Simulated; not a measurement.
**GdCu2**

Computed with an electronic-structure code (plane waves, PAW, 420 eV cutoff): PBE, scalar-relativistic, collinear spin, 8×8×8 k-mesh, Gaussian smearing of 0.05 eV. The datasets are the program's generated set soft_2.

```
CELL_PARAMETERS angstrom
-2.17581 3.45073 3.68332
2.17581 -3.45073 3.68332
2.17581 3.45073 -3.68332
ATOMIC_POSITIONS crystal
Cu 0.88645 0.33476 0.55168
Cu 0.11355 0.66524 0.44832
Cu 0.71692 0.66524 0.05168
Cu 0.28308 0.33476 0.94832
Gd 0.70802 0.95802 0.75000
Gd 0.29198 0.04198 0.25000
```

The chain of runs began from a structure of the Materials Project database, expanded in volume; all values here are this work's own. Such entries can be computed or ordered models and not known phases.

The geometry is fixed. Moments are started on Gd in several ways. Signs follow the order of those atoms.

The starts:
- ferromagnetic
- no spin polarisation
- antiferromagnetic in the cell, signs +-

Which start ends lowest?

Lowest: antiferromagnetic in the cell, signs +-, though «ferromagnetic» lies within 1.1 meV/atom, too near to part.

```csv
start,largest typed moment (μB),ΔE (meV/atom),gap on the mesh (eV),P (GPa),final spin moments (μB)
ferromagnetic,7.00,0.0,metal,0.0,Gd 6.98
no spin polarisation,0.00,2509.4,metal,-0.4,none
"antiferromagnetic in the cell, signs +-",7.00,-1.1,metal,0.0,"Gd 6.98, -6.98"
```

One antiparallel order alone stands against the parallel one, so the ranking is far from complete.

The row without spin polarisation prices the pairing of the open shell's electrons, not a magnetic ordering energy.

Only orders that fit these small cells were tried, so the real crystal's order may be another.

Without a U the 4f levels of Gd lie too near the Fermi level, so their share of the states there, and what hangs on it, is overstated. These numbers lack spin–orbit coupling. Site moments are of spin, integrated over atomic spheres.

Gadolinium keeps a spin moment of 6.98 μB whether its neighbours point parallel or antiparallel, as expected of a half-filled 4f shell whose spins are aligned by strong intra-atomic exchange. The moment is therefore local in character and does not depend on the order between sites. Losing it costs 2509.4 meV/atom, yet the pressure at fixed geometry moves only from 0.0 to -0.4 GPa, which suggests that the compact 4f shell contributes little to the bonding; that is left mainly to the Gd 5d and 6s and the Cu 4s and 3d states.

Reversing one Gd sublattice changes the energy very little because the 4f shells barely overlap. Their coupling probably runs through polarised conduction electrons, an indirect exchange that changes sign with distance, so that contributions from different neighbours can partly cancel. GdCu2 is known experimentally as an antiferromagnet, but the near-degeneracy found here neither supports nor contradicts that. Nor can a single energy difference separate the couplings of the individual neighbour shells.

Cost: 5 of the runs behind this (inputs of 6 atoms) needed 55 s to 4.1 min of wall time each (median 2.9 min), on 4 threads of Arm Neoverse V2. Of these: PBE single point (3 runs), 55 s to 2.9 min each; PBE cell relaxation, 4.1 min. Launch command: `dft run input.yaml --threads 4 --pin off --max-ram 7168MiB --backend cpu --events-out ev --progress --plain --runs-dir out`. The times give a sense of scale, and aren't a controlled comparison. The hosts were shared, so the times are rough. The program was a development build.
